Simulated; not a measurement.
Superlattices of relaxed bulk MgO (P6_3mc, not its usual structure, 12.18 Å³/atom, gap on the mesh 3.41 eV) and ZnO in the same structure; m/n counts planes of the exchanged element, first for MgO. Cell and atoms are relaxed, and the formation energy counts from both relaxed end members.

Level of theory: DFT PBE, scalar-relativistic, plane waves, PAW.

Settings: cutoff 420 eV, Γ-centred mesh 12×12×2 on the computed 12-atom cell, Gaussian smearing of 0.02 eV; no spin polarisation.

Start (2/4 along [001]):

```yaml
crystal:
  lattice:
    - [3.32407, 0.00000, 0.00000]
    - [-1.66204, 2.87873, 0.00000]
    - [0.00000, 0.00000, 15.39600]
  atoms:
    - { symbol: Mg, position: [0.33333, 0.66667, 0.00206] }
    - { symbol: Mg, position: [0.66667, 0.33333, 0.16873] }
    - { symbol: O, position: [0.33333, 0.66667, 0.13281] }
    - { symbol: O, position: [0.66667, 0.33333, 0.29947] }
    - { symbol: Zn, position: [0.33333, 0.66667, 0.33539] }
    - { symbol: Zn, position: [0.66667, 0.33333, 0.50206] }
    - { symbol: O, position: [0.33333, 0.66667, 0.46614] }
    - { symbol: O, position: [0.66667, 0.33333, 0.63281] }
    - { symbol: Zn, position: [0.33333, 0.66667, 0.66873] }
    - { symbol: Zn, position: [0.66667, 0.33333, 0.83539] }
    - { symbol: O, position: [0.33333, 0.66667, 0.79947] }
    - { symbol: O, position: [0.66667, 0.33333, 0.96614] }
```

Problem. What does the relaxation give?

Solution. The free energy falls by 4 meV/atom.

| Quantity | Value |
| --- | --- |
| formation energy (meV/atom) | -1.2 |
| volume (Å³/atom) | 12.28 |
| gap on the mesh (eV) | 1.19 |

Relaxed structure:
```
CELL_PARAMETERS angstrom
3.29010 0.00000 0.00000
-1.64505 2.84931 0.00000
0.00000 0.00000 15.72529
ATOMIC_POSITIONS crystal
Mg 0.33333 0.66667 0.00273
Mg 0.66667 0.33333 0.16825
O 0.33333 0.66667 0.12972
O 0.66667 0.33333 0.29561
Zn 0.33333 0.66667 0.33627
Zn 0.66667 0.33333 0.50375
O 0.33333 0.66667 0.46419
O 0.66667 0.33333 0.63185
Zn 0.33333 0.66667 0.67139
Zn 0.66667 0.33333 0.83920
O 0.33333 0.66667 0.79950
O 0.66667 0.33333 0.96675
```

It took 3.6 min on 2 threads of Arm Neoverse V1, on a shared host, peak memory 0.58 GiB.